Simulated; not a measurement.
**Mn: settings compared**

The command:

```bash
dft run input.yaml --threads 1 --pin off --max-ram 2560MiB --backend cpu --events-out ev --progress --plain --runs-dir out
```

Input:

```yaml
crystal:
  lattice:
    - [-1.54858, 1.54858, 1.54858]
    - [1.54858, -1.54858, 1.54858]
    - [1.54858, 1.54858, -1.54858]
  atoms:
    - { symbol: Mn, position: [0.0, 0.0, 0.0] }
  symmetry: { tolerance: 0.0003 }
kpoints:
  mp_grid: { grid: [8, 8, 8], shift: [0, 0, 0] }
magnetization:
  spin_polarized: false
scf:
  occupations: { method: fermi_dirac }
hamiltonian:
  pseudopotentials: { kind: paw }
  xc: pbe
basis:
  ecutwfc: 420
output:
  forces: true
  stress: true
  eigenvalues: true
  write_density: true
  write_potential: true
  elf: true
  volumetric_format: npy
```

Origin of the cell: a database entry, scaled a little.

The smearing width isn't typed, so it takes its default of 0.1 eV.

Output of this run (shortened):

```
Pseudopotentials: kind: paw
Pseudopotential: Mn, paw, valence charge 15, recommended cutoff 420 eV (normal), Mn.paw
Functional definition: PBE
  exchange = pbe_x(kappa = kappa, mu = beta*pi^2/3)
  correlation = pbe_c(beta = beta)
Crystal: 1 atoms, lattice volume = 14.855 Å³
Basis set: ecut = 420 eV, 321 PW (Γ), exchange–correlation on 36×36×36 points (8 copies of the dense FFT grid, shifted against one another)
Bands: 12, of which v1, the nominal top of the filled ones, is band 8 counted from 1 (7 counted from 0)
Symmetry: 48 space group operations
Space group: Im-3m (ITA 229), of the structure as read, at distance tolerance 7.4e-4 Å
k-points: 29 of 512
Initial density: superposition of atomic densities (neutral atoms: chi_scale 0, normalization atom), corrected by the library's trained network
Functional: x = pbe(κ = 0.804, μ = 0.219515), c = pbe(β = 0.066725)
SCF iter   1: F=—  HF=-3897.998151 eV  Δρ=3.49e-3  dr2=6.90e-4
SCF iter   2: F=—  HF=-3897.998148 eV  Δρ=1.55e-3  dr2=8.20e-5
SCF iter   3: F=—  HF=-3897.998170 eV  Δρ=2.24e-4  dr2=2.87e-6
SCF iter   4: F=-3897.998171 eV  HF=-3897.998171 eV  Δρ=9.79e-6  dr2=3.64e-9
SCF iter   5: F=-3897.998171 eV  HF=-3897.998171 eV  Δρ=3.97e-6  dr2=1.02e-9
SCF iter   6: F=-3897.998171 eV  HF=-3897.998171 eV  Δρ=1.36e-6  dr2=1.21e-10
SCF 1 converged in 6 iterations: F = -3897.998171 eV  dr2 = 1.21e-10
SCF converged after 6 iterations
Free energy (F): -3897.998171 eV
Harris-Foulkes:  -3897.998171 eV  (|F-HF|=2.14e-11)
Internal energy: -3897.892155 eV  (E = F + TS)
E sigma→0 (E₀):  -3897.945163 eV
Entropy (-TS):   -0.106016 eV (-106.016 meV/atom)
Fermi energy:    13.871776 eV
--- Per-component energies (eV) ---
  E_band       = -251.676011
  E_kinetic    = 300.508368
  E_local      = -1896.070880  (includes V_loc(G=0)·N_el)
  E_nonlocal   = 239.324428
  E_hartree    = 771.836915
  E_xc         = -112.111402
  E_vxc        = -143.398213  (∫ρ·V_xc dr)
  E_paw        = -1297.889590  (= ΣΔE_a)
  E_vpaw       = -295.712954  (= ΣTr[D̂ρ^β])
  E_aug_tail   = -0.000009  (compensation charges beyond the density's cutoff)
  E_ewald      = -1903.489985
  E_smearing   = -0.106016  (= −TS)
  Σ components = -3897.998171   (vs F -3897.998171, Δ=0.00e0)
--- Forces (eV/Å), atoms counted from 1 ---
  atom   1  Mn    -0.000000     0.000000    -0.000000
  max |Σ_I F_I| component: 0.0 eV/Å
--- Stress (GPa, compression-positive) ---
      -42.592369      -0.000000      -0.000000
        0.000000     -42.592369      -0.000000
        0.000000      -0.000000     -42.592369
  P = ⅓ Tr σ = -42.5924 GPa (-425.924 kbar)
```

The same input was run again with these changes:

1. `basis.ecutwfc` 420 → "51.4 Ry"; `basis.xc_grid` default → 4
2. `scf.occupations.method` fermi_dirac → tetrahedron_uncorrected; `kpoints.mp_grid.shift` [0, 0, 0] → [0.5, 0.5, 0.5]
3. `scf.lower_state_search` default → standard
4. `magnetization` { spin_polarized: false } → default; `crystal.atoms[0].spin` default → 2.0; `scf.max_iter` default → 100; typed moments: Mn1 2

```tsv
run	end	SCF iterations	P (GPa)	max force component (eV/Å)	moment (μB)	ΔE(σ→0) (meV/atom)
base	converged	6	-42.59	0.000	–	0
1	converged	6	-42.61	0.000	–	-1.26
2	converged	6	-42.62	0.000	–	60.24
3	converged	6	-42.59	0.000	–	0.00
4	input refused	0	–	–	–	–
```

Energies are compared only where functional, datasets, charge and starting cell are the same.

Caveats of the base run: no spin polarisation, so a magnetic state may lie lower; the k mesh is coarse if the cell is a metal.

Time of the base run: 0.58 s of wall time on 1 CPU thread(s) of a shared host, from the program's own first density.
